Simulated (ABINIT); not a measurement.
# HfS2 (P-3m1) in ABINIT: settings compared

One crystal, HfS2, is run at these levels: WC, RPBE, rPW86PBE, LDA-PZ; tasks: band structure.

Everything below comes from runs of ABINIT 10.8.3 (patched build). Logs are shortened: lines on timing, memory, paths and dates and some standing lists are left out, and cuts for length are marked. The log counts tension as positive stress, the text compression.

**What was measured.**

“Stress-Tuned Optical Transitions in Layered 1T-MX2 (M= Hf, Zr, Sn; X= S, Se) Crystals”, 2022, arxiv:2210.12074 quotes, for a bulk crystal of HfS2: band gap 1.96 eV (indirect).

From “Stress-Tuned Optical Transitions in Layered 1T-MX2 (M=Hf, Zr, Sn; X=S, Se) Crystals”, 2022, pmc:9565717, for a bulk crystal of HfS2: band gap 1.96 eV (indirect).

The runs below are set against these values where they give the same quantity.

**1. The crystal as given**

Symmetry: P-3m1, No. 164, trigonal system. Conventional cell: a = 3.640 Å, b = 3.640 Å, c = 6.056 Å, α = 90.00°, β = 90.00°, γ = 120.00°. Hf (site symmetry -3m) has 6 S at 2.54 Å as nearest neighbours. S (site symmetry 3m) is surrounded by 3 Hf at 2.54 Å.

The cell is a database's computed one.

**2. Band structure, WC**

The input, run.abi:

```
ndtset 2

pp_dirpath "./"
pseudos "Hf.GGA_PBE-JTH.xml, S.GGA_PBE-JTH.xml"

acell 3*1.0
rprim
     6.8779684858     0.0000000000     0.0000000000
    -3.4389842429     5.9564954351     0.0000000000
     0.0000000000     0.0000000000    11.4433545989
ntypat 2
znucl 72 16
natom 3
typat 1 2 2
xred
     0.0000000000     0.0000000000     0.0000000000
     0.3333333333     0.6666666667     0.2360479500
     0.6666666667     0.3333333333     0.7639520500

ecut 20.0
pawecutdg 40.0

ixc 23

occopt 3
tsmear 0.00183747

nstep 100

iomode 3
prtwf 0
prteig 0
prtebands 0
enunit 2
prtden1 1

kptopt1 1
ngkpt1 8 8 5
nshiftk1 1
shiftk1 0.0 0.0 0.0
nband1 16
tolvrs1 1.0e-9

iscf2 -2
getden2 1
nband2 20
nbdbuf2 2
tolwfr2 1.0e-12
kptopt2 -7
ndivsm2 5
prteig2 1
prtvol2 -3
kptbounds2
     0.0000000000     0.0000000000     0.0000000000
     0.5000000000     0.0000000000     0.0000000000
     0.3333333333     0.3333333333     0.0000000000
     0.0000000000     0.0000000000     0.0000000000
     0.0000000000     0.0000000000     0.5000000000
     0.5000000000     0.0000000000     0.5000000000
     0.3333333333     0.3333333333     0.5000000000
     0.0000000000     0.0000000000     0.5000000000
```

Potentials or basis: JTH PAW PBE v2.0.

Run with:

```console
$ abinit run.abi > log 2>&1
```

run.abo:

```text
.Version 10.8.3 of ABINIT
 DATASET    1 : space group P-3 m 1 (#164); Bravais hP (primitive hexag.)
================================================================================
 Values of the parameters that define the memory need for DATASET  1.
     intxc =       0    ionmov =       0      iscf =      17    lmnmax =      18
     lnmax =       6     mgfft =      48  mpssoang =       3    mqgrid =    3258
     natom =       3  nloc_mem =       2    nspden =       1   nspinor =       1
    nsppol =       1      nsym =      12    n1xccc =       1    ntypat =       2
    occopt =       3   xclevel =       2
       mpw =        2020          nfft =       43200          nkpt =          40
 PAW method is used; the additional fine FFT grid is defined by:
   mgfftf=        72    nfftf =    115200
================================================================================
================================================================================

 DATASET    2 : space group P-3 m 1 (#164); Bravais hP (primitive hexag.)
================================================================================
 Values of the parameters that define the memory need for DATASET  2.
     intxc =       0    ionmov =       0      iscf =      -2    lmnmax =      18
     lnmax =       6     mgfft =      48  mpssoang =       3    mqgrid =    3258
     natom =       3  nloc_mem =       2    nspden =       1   nspinor =       1
    nsppol =       1      nsym =      12    n1xccc =       1    ntypat =       2
    occopt =       3   xclevel =       2
       mpw =        2018          nfft =       43200          nkpt =          60
 PAW method is used; the additional fine FFT grid is defined by:
   mgfftf=        72    nfftf =    115200
================================================================================
================================================================================

--------------------------------------------------------------------------------
------------- Echo of variables that govern the present computation ------------
--------------------------------------------------------------------------------
 -outvars: echo values of preprocessed input variables --------
            acell      1.0000000000E+00  1.0000000000E+00  1.0000000000E+00 Bohr
              amu      1.78490000E+02  3.20660000E+01
             ecut      2.00000000E+01 Hartree
           enunit           2
           getden1          0
           getden2          1
             iscf1         17
             iscf2         -2
              ixc          23
           jdtset        1    2
           kptopt1          1
           kptopt2         -7
         kptrlatt        8    0    0      0    8    0      0    0    5
          kptrlen1     5.50237479E+01
          kptrlen2     3.00000000E+01
            natom           3
            nband1         16
            nband2         20
           nbdbuf1          0
           nbdbuf2          2
           ndtset           2
           ndivsm1          0
           ndivsm2          5
            ngfft          30      30      48
          ngfftdg          40      40      72
             nkpt1         40
             nkpt2         60
            nstep         100
             nsym          12
           ntypat           2
           occopt           3
        pawecutdg      4.00000000E+01 Hartree
         pawxcdev           0
        prtebands           0
           prteig1          0
           prteig2          1
           prtvol1          0
           prtvol2         -3
            prtwf           0
            rprim      6.8779684858E+00  0.0000000000E+00  0.0000000000E+00
                      -3.4389842429E+00  5.9564954351E+00  0.0000000000E+00
                       0.0000000000E+00  0.0000000000E+00  1.1443354599E+01
           shiftk1     0.00000000E+00  0.00000000E+00  0.00000000E+00
[... 765 lines left out ...]
- [ -3.4389842,   5.9564954,   0.0000000, ]
- [  0.0000000,   0.0000000,  11.4433546, ]
lattice_lengths: [   6.87797,    6.87797,   11.44335, ]
lattice_angles: [ 90.000,  90.000, 120.000, ] # degrees, (23, 13, 12)
lattice_volume:   4.6881808E+02
convergence: {deltae:  0.000E+00, res2:  0.000E+00, residm:  9.999E-13, diffor:  0.000E+00, }
etotal    :  -7.09196160E+01
entropy   :   0.00000000E+00
fermie    :   5.98635994E-02
cartesian_stress_tensor: null
pressure_GPa: null
xred      :
- [  0.0000E+00,   0.0000E+00,   0.0000E+00, Hf]
- [  3.3333E-01,   6.6667E-01,   2.3605E-01,  S]
- [  6.6667E-01,   3.3333E-01,   7.6395E-01,  S]
cartesian_forces: null
force_length_stats: {min: null, max: null, mean: null, }
...

 Integrated electronic density in atomic spheres:
 ------------------------------------------------
 Atom  Sphere_radius  Integrated_density
    1        2.41119          9.41517046
    2        1.90380          3.60164393
    3        1.90380          3.60164393

================================================================================

 ----iterations are completed or convergence reached----

 Mean square residual over all n,k,spin=   58.842E-14; max=  99.987E-14
 reduced coordinates (array xred) for    3 atoms
       0.000000000000      0.000000000000      0.000000000000
       0.333333333333      0.666666666667      0.236047950000
       0.666666666667      0.333333333333      0.763952050000

 cartesian coordinates (angstrom) at end:
    1      0.00000000000000     0.00000000000000     0.00000000000000
    2      0.00000000000000     2.10136109264286     1.42940310617541
    3      1.81983208876259     1.05068054632143     4.62615935973634
 length scales=  1.000000000000  1.000000000000  1.000000000000 bohr
              =  0.529177210544  0.529177210544  0.529177210544 angstroms
 Eigenvalues (hartree) for nkpt=  60  k points:
 kpt#   1, nband= 20, wtk=  1.00000, kpt=  0.0000  0.0000  0.0000 (reduced coord)
  -2.23865   -1.08666   -1.08254   -1.08254   -0.43860   -0.37732   -0.12916   -0.06205
  -0.06205    0.03656    0.03786    0.03786    0.11128    0.11128    0.13583    0.23549
   0.24337    0.24337    0.25086    0.38965
 kpt#   2, nband= 20, wtk=  1.00000, kpt=  0.0500  0.0000  0.0000 (reduced coord)
  -2.23865   -1.08662   -1.08272   -1.08258   -0.43751   -0.37749   -0.12785   -0.06359
  -0.06144    0.02999    0.03481    0.03742    0.11242    0.11493    0.13751    0.23364
   0.24044    0.24289    0.26458    0.38772
 kpt#   3, nband= 20, wtk=  1.00000, kpt=  0.1000  0.0000  0.0000 (reduced coord)
  -2.23863   -1.08652   -1.08323   -1.08270   -0.43431   -0.37799   -0.12401   -0.06752
  -0.05973    0.01108    0.02736    0.03884    0.11236    0.12404    0.14272    0.22578
   0.24202    0.25387    0.28476    0.38304
 kpt#   4, nband= 20, wtk=  1.00000, kpt=  0.1500  0.0000  0.0000 (reduced coord)
  -2.23861   -1.08637   -1.08402   -1.08288   -0.42921   -0.37877   -0.11790   -0.07239
  -0.05720   -0.01228    0.01837    0.03832    0.10925    0.13545    0.15009    0.22365
   0.24205    0.27323    0.30609    0.37948
 kpt#   5, nband= 20, wtk=  1.00000, kpt=  0.2000  0.0000  0.0000 (reduced coord)
[... 208 lines left out ...]
  -2.23860   -1.08635   -1.08413   -1.08294   -0.42250   -0.38769   -0.08734   -0.08450
  -0.05700   -0.01089    0.00450    0.01055    0.12109    0.12235    0.17054    0.22107
   0.24259    0.31480    0.32369    0.37113
 kpt#  58, nband= 20, wtk=  1.00000, kpt=  0.0606  0.0606  0.5000 (reduced coord)
  -2.23863   -1.08651   -1.08329   -1.08272   -0.42801   -0.38763   -0.09160   -0.07529
  -0.05881   -0.00532    0.00875    0.02246    0.11592    0.11898    0.15806    0.23049
   0.24956    0.29289    0.31449    0.37662
 kpt#  59, nband= 20, wtk=  1.00000, kpt=  0.0303  0.0303  0.5000 (reduced coord)
  -2.23865   -1.08662   -1.08274   -1.08259   -0.43149   -0.38758   -0.09467   -0.06585
  -0.06046   -0.01582    0.02662    0.03127    0.11176    0.11367    0.14830    0.24393
   0.25377    0.27474    0.30789    0.37072
 kpt#  60, nband= 20, wtk=  1.00000, kpt=  0.0000  0.0000  0.5000 (reduced coord)
  -2.23865   -1.08666   -1.08254   -1.08254   -0.43267   -0.38756   -0.09576   -0.06109
  -0.06109   -0.02104    0.03456    0.03456    0.11017    0.11017    0.14482    0.25509
   0.25509    0.26281    0.30567    0.36724
 Eigenvalues (   eV  ) for nkpt=  60  k points:
 kpt#   1, nband= 20, wtk=  1.00000, kpt=  0.0000  0.0000  0.0000 (reduced coord)
 -60.91684  -29.56939  -29.45753  -29.45753  -11.93478  -10.26729   -3.51449   -1.68843
  -1.68843    0.99497    1.03028    1.03028    3.02813    3.02813    3.69614    6.40788
   6.62245    6.62245    6.82628   10.60298
 kpt#   2, nband= 20, wtk=  1.00000, kpt=  0.0500  0.0000  0.0000 (reduced coord)
 -60.91669  -29.56849  -29.46236  -29.45862  -11.90517  -10.27202   -3.47904   -1.73025
  -1.67200    0.81616    0.94722    1.01827    3.05919    3.12730    3.74187    6.35760
   6.54269    6.60939    7.19953   10.55049
 kpt#   3, nband= 20, wtk=  1.00000, kpt=  0.1000  0.0000  0.0000 (reduced coord)
 -60.91624  -29.56582  -29.47627  -29.46174  -11.81815  -10.28571   -3.37460   -1.83728
  -1.62537    0.30147    0.74459    1.05688    3.05749    3.37521    3.88365    6.14375
   6.58572    6.90816    7.74860   10.42298
 kpt#   4, nband= 20, wtk=  1.00000, kpt=  0.1500  0.0000  0.0000 (reduced coord)
 -60.91555  -29.56166  -29.49779  -29.46657  -11.67934  -10.30675   -3.20820   -1.96984
  -1.55656   -0.33417    0.49986    1.04285    2.97275    3.68572    4.08425    6.08592
   6.58652    7.43484    8.32905   10.32617
 kpt#   5, nband= 20, wtk=  1.00000, kpt=  0.2000  0.0000  0.0000 (reduced coord)
[... 209 lines left out ...]
  -1.55093   -0.29623    0.12256    0.28711    3.29507    3.32944    4.64051    6.01575
   6.60112    8.56608    8.80809   10.09910
 kpt#  58, nband= 20, wtk=  1.00000, kpt=  0.0606  0.0606  0.5000 (reduced coord)
 -60.91618  -29.56553  -29.47791  -29.46232  -11.64665  -10.54793   -2.49268   -2.04866
  -1.60029   -0.14476    0.23818    0.61114    3.15443    3.23763    4.30102    6.27199
   6.79082    7.97007    8.55776   10.24832
 kpt#  59, nband= 20, wtk=  1.00000, kpt=  0.0303  0.0303  0.5000 (reduced coord)
 -60.91667  -29.56847  -29.46282  -29.45872  -11.74131  -10.54652   -2.57604   -1.79189
  -1.64521   -0.43049    0.72428    0.85085    3.04111    3.09306    4.03533    6.63780
   6.90539    7.47593    8.37824   10.08778
 kpt#  60, nband= 20, wtk=  1.00000, kpt=  0.0000  0.0000  0.5000 (reduced coord)
 -60.91684  -29.56946  -29.45751  -29.45751  -11.77366  -10.54600   -2.60572   -1.66237
  -1.66237   -0.57262    0.94030    0.94030    2.99796    2.99796    3.94065    6.94139
   6.94139    7.15154    8.31762    9.99299

== END DATASET(S) ==============================================================
================================================================================

 -outvars: echo values of variables after computation  --------
            acell      1.0000000000E+00  1.0000000000E+00  1.0000000000E+00 Bohr
           etotal1    -7.0919615957E+01
            fcart1     1.3049615007E-29  7.5341987373E-30 -0.0000000000E+00
                      -2.6099230015E-29  7.5341987373E-29 -6.7137798893E-04
                       1.3049615007E-29 -8.2876186110E-29  6.7137798893E-04
            rprim      6.8779684858E+00  0.0000000000E+00  0.0000000000E+00
                      -3.4389842429E+00  5.9564954351E+00  0.0000000000E+00
                       0.0000000000E+00  0.0000000000E+00  1.1443354599E+01
           strten1     6.8645273657E-05  6.8645273772E-05  1.4688655684E-05
                       0.0000000000E+00  0.0000000000E+00  0.0000000000E+00
           xangst      0.0000000000E+00  0.0000000000E+00  0.0000000000E+00
                       1.0173469168E-16  2.1013610926E+00  1.4294031062E+00
                       1.8198320888E+00  1.0506805463E+00  4.6261593597E+00
             xred      0.0000000000E+00  0.0000000000E+00  0.0000000000E+00
                       3.3333333333E-01  6.6666666667E-01  2.3604795000E-01
                       6.6666666667E-01  3.3333333333E-01  7.6395205000E-01
 Calculation completed.
```

Wall time 86 s (1 thread of Arm Neoverse V2, shared host); peak memory 0.15 GiB.

Results:

```
Free energy                                           : -1929.8211 eV
Pressure                                              : -1.5 GPa
Largest force                                         : 0.035 eV/Å
Band gap on the k mesh                                : 1.14 eV, indirect (least direct gap 1.85 eV)
Band gap along the path                               : 1.12 eV, indirect (least direct gap 1.92 eV)
Valence electrons inside the program's atomic spheres : Hf 9.42; S 3.60
```

Forces on the atoms (eV/Å):
```
Hf   0.000  0.000  0.000
S    0.000  0.000 -0.035
S    0.000  0.000  0.035
```

Levels at the corners of the path, in eV from the valence-band top:
```
point  band 10  band 11  band 12  band 13  band 14  band 15
    Γ    -0.07    -0.03    -0.03     1.97     1.97     2.64
    M    -2.40    -1.76    -1.23     1.26     4.01     4.01
    K    -2.03    -2.03    -1.63     2.55     3.70     3.70
    Γ    -0.07    -0.03    -0.03     1.97     1.97     2.64
    A    -1.63    -0.12    -0.12     1.94     1.94     2.88
    L    -2.28    -1.06    -0.90     1.12     4.00     4.05
    H    -2.04    -1.75    -1.75     2.72     3.40     3.40
    A    -1.63    -0.12    -0.12     1.94     1.94     2.88
```

Caveat: the PAW data sets were made with another functional, which shifts forces and pressure a little; spin-orbit coupling is left out, which moves the levels of the heavy elements; this functional lacks dispersion, which binds the layers, so the pressure and a relaxed spacing across them are unreliable.

(Continued in part 2 of 2.)
